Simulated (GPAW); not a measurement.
# TbAu (Pm-3m) in GPAW: convergence with plane-wave cutoff (eV)

Aim: find how far plane-wave cutoff (eV) must go before the results for TbAu settle, at PBE. This setting moves, with any that are tied to it; all else stays.

Everything below comes from runs of GPAW 26.7.0. Logs are shortened: lines on timing, memory, paths and dates and some standing lists are left out, and cuts for length are marked. The log counts tension as positive stress, the text compression.

### Step 1. The crystal as given

It takes space group Pm-3m (No. 221, cubic). Conventional cell: a = 3.576 Å, b = 3.576 Å, c = 3.576 Å, α = 90.00°, β = 90.00°, γ = 90.00°. Au (site symmetry m-3m) is surrounded by 8 Tb at 3.10 Å. Tb (site symmetry m-3m) is surrounded by 8 Au at 3.10 Å.

### Step 2. With plane-wave cutoff (eV) 300

File run.py:

```python
from ase.dft.bandgap import bandgap
from ase.io import read, write
from ase.units import GPa
from gpaw import GPAW, PW, setup_paths

setup_paths.insert(0, '.')

atoms = read('POSCAR')
atoms.set_initial_magnetic_moments([0.0, 6.0])

calc = GPAW(mode=PW(300),
            xc='PBE',
            kpts={'size': (6, 6, 6), 'gamma': True},
            occupations={'name': 'fermi-dirac', 'width': 0.05},
            setups={'Au': 'jth', 'Tb': 'jth'},
            nbands=-16,
            convergence={'density': 1e-05, 'energy': 1e-05},
            maxiter=100,
            txt='gpaw.txt')
atoms.calc = calc
energy = atoms.get_potential_energy()
forces = atoms.get_forces()
stress = atoms.get_stress()
calc.write('gs.gpw')
write('result.traj', atoms)
print(f'Energy: {energy:.6f} eV')
print('Forces (eV/A):')
print(forces.round(4))
print('Stress (GPa):', (stress / GPa).round(3))
print('Moments:', calc.get_magnetic_moments().round(3))
print('Fermi level:', round(calc.get_fermi_level(), 4), 'eV')
print(f'Gap: {bandgap(calc)[0]:.4f} eV, direct: {bandgap(calc, direct=True)[0]:.4f} eV')
```

File POSCAR:

```
TbAu
1.0
    3.5760000000      0.0000000000      0.0000000000
    0.0000000000      3.5760000000      0.0000000000
    0.0000000000      0.0000000000      3.5760000000
Au Tb
1 1
Direct
    0.0000000000      0.0000000000      0.0000000000
    0.5000000000      0.5000000000      0.5000000000
```

Potentials or basis: JTH PAW 2.0, PBE, pw.

The run is started by

```bash
OMP_NUM_THREADS=1 python run.py
```

gpaw.txt:

```text
__  _  _
 | _ |_)|_||  |
 |__||  | ||/\| - 26.7.0

Input parameters:
  mode=PW(ecut=300.0),
  convergence={'density': 1e-05, 'energy': 1e-05},
  kpts=MonkhorstPack(size=(6, 6, 6), gamma=True),
  maxiter=100,
  nbands=-16,
  occupations=Occupations(name='fermi-dirac', width=0.05),
  setups={'Au': 'jth', 'Tb': 'jth'},
  xc=XC(name='PBE')

Diagonalizing LCAO Hamiltonian
Converting LCAO to pw mode
   .--------.
  /|        |
 * |        |
 | |   Tb   |
 | .--------.
 |/        /
 Au-------*

Atoms  # Å, Bohr magnetons
|   | symbol |        x |        y |        z |    initial magnetic moments |
|---|--------|----------|----------|----------|-----------------------------|
| 0 |     Au | 0.000000 | 0.000000 | 0.000000 | ( 0.0000,  0.0000,  0.0000) |
| 1 |     Tb | 1.788000 | 1.788000 | 1.788000 | ( 0.0000,  0.0000,  6.0000) |

Unit cell  # Å
| periodic |        x |        y |        z |  lengths |    angles |
|----------|----------|----------|----------|----------|-----------|
|      yes | 3.576000 | 0.000000 | 0.000000 | 3.576000 | 90.000000 |
|      yes | 0.000000 | 3.576000 | 0.000000 | 3.576000 | 90.000000 |
|      yes | 0.000000 | 0.000000 | 3.576000 | 3.576000 | 90.000000 |

Number of symmetries: 48
Symmetry operations  # r_c * U_cc + t_c -> r_c
|    | kind |            matrix            |
|----|------|------------------------------|
|  0 |  E   |  1, 0, 0,  0, 1, 0,  0, 0, 1 |
|  1 |  σ   |  1, 0, 0,  0, 1, 0,  0, 0,-1 |
|  2 |  σ   |  1, 0, 0,  0, 0, 1,  0, 1, 0 |
|  3 |  C4  |  1, 0, 0,  0, 0, 1,  0,-1, 0 |
|  4 |  C4  |  1, 0, 0,  0, 0,-1,  0, 1, 0 |
|  5 |  σ   |  1, 0, 0,  0, 0,-1,  0,-1, 0 |
|  6 |  σ   |  1, 0, 0,  0,-1, 0,  0, 0, 1 |
|  7 |  C2  |  1, 0, 0,  0,-1, 0,  0, 0,-1 |
|  8 |  σ   |  0, 1, 0,  1, 0, 0,  0, 0, 1 |
|  9 |  C2  |  0, 1, 0,  1, 0, 0,  0, 0,-1 |
| 10 |  C3  |  0, 1, 0,  0, 0, 1,  1, 0, 0 |
[... 186 lines left out ...]
|iter:  12| |  -16.228314 | -6.15 | -3.18 |  +6.0393|
|iter:  13| |  -16.228343 | -8.01c| -3.89 |  +6.0387|
|iter:  14| |  -16.228278c| -7.85c| -3.78 |  +6.0379|
|iter:  15| |  -16.228282c| -8.18c| -4.40 |  +6.0382|
|iter:  16| |  -16.228293c| -7.67c| -4.55 |  +6.0386|
|iter:  17| |  -16.228293c| -8.92c| -5.52c|  +6.0386|

Converged in 17 steps
Energy contributions relative to reference atoms: (reference = -835951.768540)

Energy contributions:
  Kinetic:          35.388174
  Coulomb:         -33.540725
  Zero:             -0.018303
  External:          0.000000
  Xc:              -18.004846
  Entropy:          -0.105185
  Spinorbit:         0.000000
  ----------------------------
  Free energy:     -16.280885
  Extrapolated:    -16.228293

dipole moment: (-14.106691, -14.106691, -14.106691)  # |e|*Ang

Total magnetic moment: (0.000000, 0.000000, 6.038593)

Local magnetic moments
|        x |        y |        z |
|----------|----------|----------|
| 0.000000 | 0.000000 | 0.018895 |  # Au   0
| 0.000000 | 0.000000 | 5.861052 |  # Tb   1

Fermi level: 7.717
Eigenvalues  # (at kpt = [0.000, 0.000, 0.000])
| band index |      eig [eV] | occ [0-1] |      eig [eV] | occ [0-1] |
|------------|---------------|-----------|---------------|-----------|
|          0 |       -38.833 |     1.000 |       -36.244 |     1.000 |
|        ... |               |           |               |           |
|          6 |         2.119 |     1.000 |         2.191 |     1.000 |
|          7 |         3.369 |     1.000 |         3.396 |     1.000 |
|          8 |         3.369 |     1.000 |         3.396 |     1.000 |
|          9 |         3.369 |     1.000 |         3.396 |     1.000 |
|         10 |         3.395 |     1.000 |         7.780 |     0.223 |
|         11 |         3.395 |     1.000 |         7.780 |     0.223 |
|         12 |         3.395 |     1.000 |         7.780 |     0.223 |
|         13 |         3.416 |     1.000 |         7.781 |     0.219 |
|         14 |         3.450 |     1.000 |         7.781 |     0.219 |
|         15 |         3.450 |     1.000 |         7.781 |     0.219 |
|         16 |         3.450 |     1.000 |         7.899 |     0.026 |
|         17 |         8.655 |     0.000 |         9.264 |     0.000 |
|         18 |         8.655 |     0.000 |         9.264 |     0.000 |
|         19 |        12.636 |     0.000 |        13.562 |     0.000 |
|         20 |        12.636 |     0.000 |        13.562 |     0.000 |
|        ... |               |           |               |           |
|         33 |        29.880 |     0.000 |        30.215 |     0.000 |

No gap
No difference between direct/indirect transitions

Forces  # eV/Ang
|        x |        y |        z |
|----------|----------|----------|
| -0.00000 | -0.00000 | -0.00000 |  # Au   0
|  0.00000 |  0.00000 |  0.00000 |  # Tb   1

Stress tensor  # eV/Ang^3
|         x |         y |         z |
|-----------|-----------|-----------|
| -0.016918 |  0.000000 |  0.000000 |
|  0.000000 | -0.016918 |  0.000000 |
|  0.000000 |  0.000000 | -0.016918 |

# Writing to gs.gpw (mode='')
```

stdout:

```text
Energy: -16.228293 eV
Forces (eV/A):
[[-0. -0. -0.]
 [ 0.  0.  0.]]
Stress (GPa): [-2.71 -2.71 -2.71  0.    0.    0.  ]
Moments: [0.019 5.861]
Fermi level: 7.7172 eV
Gap: 0.0000 eV, direct: 0.0000 eV
```

It took 21 s on 1 thread of Intel Xeon Platinum 8488C (Sapphire Rapids), shared host; peak memory 0.16 GiB.

What came out:

| Quantity | Value |
| --- | --- |
| Free energy | -16.2809 eV |
| Pressure | 2.7 GPa |
| Band gap on the k mesh | none (metal or under the smearing width) |
| Net moment | 6.04 μB per cell |
| Site moments | Au +0.02; Tb +5.86 μB |

### Step 3. With plane-wave cutoff (eV) 350

run.py: that of step 2 with these lines changed.

```diff
@@ -10,3 +10,3 @@
 
-calc = GPAW(mode=PW(300),
+calc = GPAW(mode=PW(350),
             xc='PBE',
```

POSCAR is that of step 2.

Potentials or basis: JTH PAW 2.0, PBE, pw.

The run is started by

```bash
OMP_NUM_THREADS=1 python run.py
```

Run time: 26 s. Hardware: 1 thread of Intel Xeon Platinum 8488C (Sapphire Rapids), shared host; peak memory 0.17 GiB.

What came out:

```yaml
Free_energy: -16.3346 eV
Pressure: 3.1 GPa
Band_gap_on_the_k_mesh: none (metal or under the smearing width)
Net_moment: 6.04 μB per cell
Site_moments: Au +0.02; Tb +5.86 μB
```

### Step 4. With plane-wave cutoff (eV) 400

run.py: that of step 3 with these lines changed.

```diff
@@ -10,3 +10,3 @@
 
-calc = GPAW(mode=PW(350),
+calc = GPAW(mode=PW(400),
             xc='PBE',
```

POSCAR is that of step 3.

The run is started by

```bash
OMP_NUM_THREADS=1 python run.py
```

It took 36 s on 1 thread of Intel Xeon Platinum 8488C (Sapphire Rapids), shared host; peak memory 0.17 GiB.

What came out:

```yaml
Free_energy: -16.3544 eV
Pressure: 3.3 GPa
Band_gap_on_the_k_mesh: none (metal or under the smearing width)
Net_moment: 6.04 μB per cell
Site_moments: Au +0.02; Tb +5.86 μB
```

### Step 5. With plane-wave cutoff (eV) 500

run.py: that of step 4 with these lines changed.

```diff
@@ -10,3 +10,3 @@
 
-calc = GPAW(mode=PW(400),
+calc = GPAW(mode=PW(500),
             xc='PBE',
```

POSCAR is that of step 4.

The run is started by

```bash
OMP_NUM_THREADS=1 python run.py
```

It took 35 s on 1 thread of Intel Xeon Platinum 8488C (Sapphire Rapids), shared host; peak memory 0.19 GiB.

What came out:

```yaml
Free_energy: -16.3685 eV
Pressure: 3.4 GPa
Band_gap_on_the_k_mesh: none (metal or under the smearing width)
Net_moment: 6.04 μB per cell
Site_moments: Au +0.02; Tb +5.86 μB
```

### Step 6. With plane-wave cutoff (eV) 600

run.py: that of step 5 with these lines changed.

```diff
@@ -10,3 +10,3 @@
 
-calc = GPAW(mode=PW(500),
+calc = GPAW(mode=PW(600),
             xc='PBE',
```

POSCAR is that of step 5.

Potentials or basis: JTH PAW 2.0, PBE, pw.

The run is started by

```bash
OMP_NUM_THREADS=1 python run.py
```

It took 54 s on 1 thread of Intel Xeon Platinum 8488C (Sapphire Rapids), shared host; peak memory 0.2 GiB.

The run converged. Its results:

- Free energy: -16.3739 eV
- Pressure: 3.4 GPa
- Band gap on the k mesh: none (metal or under the smearing width)
- Net moment: 6.04 μB per cell
- Site moments: Au +0.02; Tb +5.86 μB

### Step 7. With plane-wave cutoff (eV) 700

run.py: that of step 6 with these lines changed.

```diff
@@ -10,3 +10,3 @@
 
-calc = GPAW(mode=PW(600),
+calc = GPAW(mode=PW(700),
             xc='PBE',
```

POSCAR is that of step 6.

The run is started by

```bash
OMP_NUM_THREADS=1 python run.py
```

Run time: 61 s. Hardware: 1 thread of Intel Xeon Platinum 8488C (Sapphire Rapids), shared host; peak memory 0.23 GiB.

The run converged. Its results:

- Free energy: -16.3759 eV
- Pressure: 3.5 GPa
- Band gap on the k mesh: none (metal or under the smearing width)
- Net moment: 6.04 μB per cell
- Site moments: Au +0.02; Tb +5.86 μB

### Step 8. With plane-wave cutoff (eV) 800

run.py: that of step 7 with these lines changed.

```diff
@@ -10,3 +10,3 @@
 
-calc = GPAW(mode=PW(700),
+calc = GPAW(mode=PW(800),
             xc='PBE',
```

POSCAR is that of step 7.

The run is started by

```bash
OMP_NUM_THREADS=1 python run.py
```

It took 68 s on 1 thread of Intel Xeon Platinum 8488C (Sapphire Rapids), shared host; peak memory 0.24 GiB.

The run converged. Its results:

* Free energy: -16.3767 eV
* Pressure: 3.5 GPa
* Band gap on the k mesh: none (metal or under the smearing width)
* Net moment: 6.04 μB per cell
* Site moments: Au +0.02; Tb +5.86 μB

### Step 9. With plane-wave cutoff (eV) 1000

run.py: that of step 8 with these lines changed.

```diff
@@ -10,3 +10,3 @@
 
-calc = GPAW(mode=PW(800),
+calc = GPAW(mode=PW(1000),
             xc='PBE',
```

POSCAR is that of step 8.

Potentials or basis: JTH PAW 2.0, PBE, pw.

The run is started by

```bash
OMP_NUM_THREADS=1 python run.py
```

Run time: 1.7 min. Hardware: 1 thread of Intel Xeon Platinum 8488C (Sapphire Rapids), shared host; peak memory 0.29 GiB.

The run converged. Its results:

```
Free energy            : -16.3774 eV
Pressure               : 3.5 GPa
Band gap on the k mesh : none (metal or under the smearing width)
Net moment             : 6.04 μB per cell
Site moments           : Au +0.02; Tb +5.86 μB
```

### Step 10. With plane-wave cutoff (eV) 1200

run.py: that of step 9 with these lines changed.

```diff
@@ -10,3 +10,3 @@
 
-calc = GPAW(mode=PW(1000),
+calc = GPAW(mode=PW(1200),
             xc='PBE',
```

POSCAR is that of step 9.

The run is started by

```bash
OMP_NUM_THREADS=1 python run.py
```

It took 2 min on 1 thread of Intel Xeon Platinum 8488C (Sapphire Rapids), shared host; peak memory 0.33 GiB.

It converged, with:

```yaml
Free_energy: -16.3776 eV
Pressure: 3.5 GPa
Band_gap_on_the_k_mesh: none (metal or under the smearing width)
Net_moment: 6.04 μB per cell
Site_moments: Au +0.02; Tb +5.86 μB
```

### Step 11. Summary

```tsv
plane-wave cutoff (eV)	energy less the tightest run, at zero smearing (meV/atom)	pressure (GPa)	SCF cycles	CPU time (s)	peak memory (GiB)
300	48.37	2.71	17	21	0.16
350	21.54	3.11	18	26	0.17
400	11.62	3.30	18	36	0.17
500	4.54	3.42	18	35	0.19
600	1.84	3.45	18	54	0.2
700	0.87	3.47	18	61	0.23
800	0.47	3.47	18	68	0.24
1000	0.12	3.48	18	100	0.29
1200	0.00	3.48	18	120	0.33
```

Against the tightest run, the energy stays within 1 meV/atom from 700 on; the pressure stays within 0.1 GPa from 500 on. The tightest run that finished is the yardstick and may itself not be fully converged.

Caveats: one-centre terms of the f shell are cut off; the magnetic or orbital state may not be the lowest; the program truncates these outside data sets; without U or exact exchange the f levels are misplaced, which can close gaps and shift moments and volumes.
